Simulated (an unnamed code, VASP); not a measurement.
BaO2 in VASP and in the unnamed code

The input INCAR:

```
SYSTEM = BaO2
ALGO = Normal
EDIFF = 1E-6
ENCUT = 520
GGA = PE
ISIF = 2
ISMEAR = 0
LASPH = .TRUE.
LCHARG = .FALSE.
LREAL = .FALSE.
LWAVE = .FALSE.
NBANDS = 18
NELM = 100
PREC = Accurate
SIGMA = 0.1
```

File KPOINTS:

```
k-points
0
G
  6 6 6
  0 0 0
```

File POSCAR:

```
BaO2
1.0
   -1.9190074200      1.9190074200      3.4490995400
    1.9190074200     -1.9190074200      3.4490995400
    1.9190074200      1.9190074200     -3.4490995400
Ba O
1 2
Direct
    0.0000000000      0.0000000000      0.0000000000
    0.3916642400      0.3916642400      0.0000000000
    0.6083357900      0.6083357900      0.0000000000
```

Input for the unnamed code:

```yaml
crystal:
  lattice:
    - [-1.91900742, 1.91900742, 3.44909954]
    - [1.91900742, -1.91900742, 3.44909954]
    - [1.91900742, 1.91900742, -3.44909954]
  atoms:
    - { symbol: Ba, position: [0.0, 0.0, 0.0] }
    - { symbol: O, position: [0.39166424, 0.39166424, 0.0] }
    - { symbol: O, position: [0.60833579, 0.60833579, 0.0] }
basis:
  ecutwfc: 420
kpoints:
  mp_grid: { grid: [6, 6, 6] }
hamiltonian:
  xc: pbe
scf:
  occupations: { method: gaussian, width: 0.1 }
  lower_state_search: "off"
output:
  forces: true
  stress: true
  eigenvalues: true
```

Alike in both runs: task single point; functional PBE; k mesh 6 × 6 × 6; occupations gaussian, width 0.1 eV; no spin polarisation.

|  | VASP | unnamed code |
| --- | --- | --- |
| version | VASP 6.6.1 | unnamed code |
| potentials or method | VASP PAW PBE potentials, release 64 (Ba_sv, O) | scalar-relativistic, plane waves, PAW |
| plane-wave cutoff (eV) | 520 | 420 |
| valence electrons in the cell | 22 | 22 |

```tsv
	VASP	unnamed code	unnamed code less VASP
gap on the k mesh at the Fermi level (eV)	2.22	2.31	+0.099
least direct gap on the mesh (eV)	2.22	2.31	+0.099
pressure (GPa)	1.9	0.0	-1.92
largest component of the traceless stress (GPa)	0.43	0.01	-0.427
rms of the force components (eV/Å)	0.055	0.042	-0.0136
```

Atom by atom the forces differ by 0.097 eV/Å (rms over components).

Caveats: spin-orbit coupling is left out, which moves the levels of the heavy elements. Expect the measured gap to be larger: semilocal functionals such as PBE lack the derivative discontinuity. A k mesh can miss the band edges.

How long it took:

|  | VASP | unnamed code |
| --- | --- | --- |
| wall time | not given | 1.4 s |
| run on | 1 core | 1 thread |
| processor | Intel Xeon Platinum 8488C (Sapphire Rapids) | Arm Neoverse V2 |
| launch command | `mpirun -np 1 vasp_std > vasp.out` | `dft run input.yaml --threads 1 --pin off --max-ram 2048MiB --backend cpu --events-out ev --progress --plain --runs-dir out` |

Each time is that of a single run on a host shared with other jobs, which can slow it. A time includes anything else that the run computed. The unnamed code was a development build.
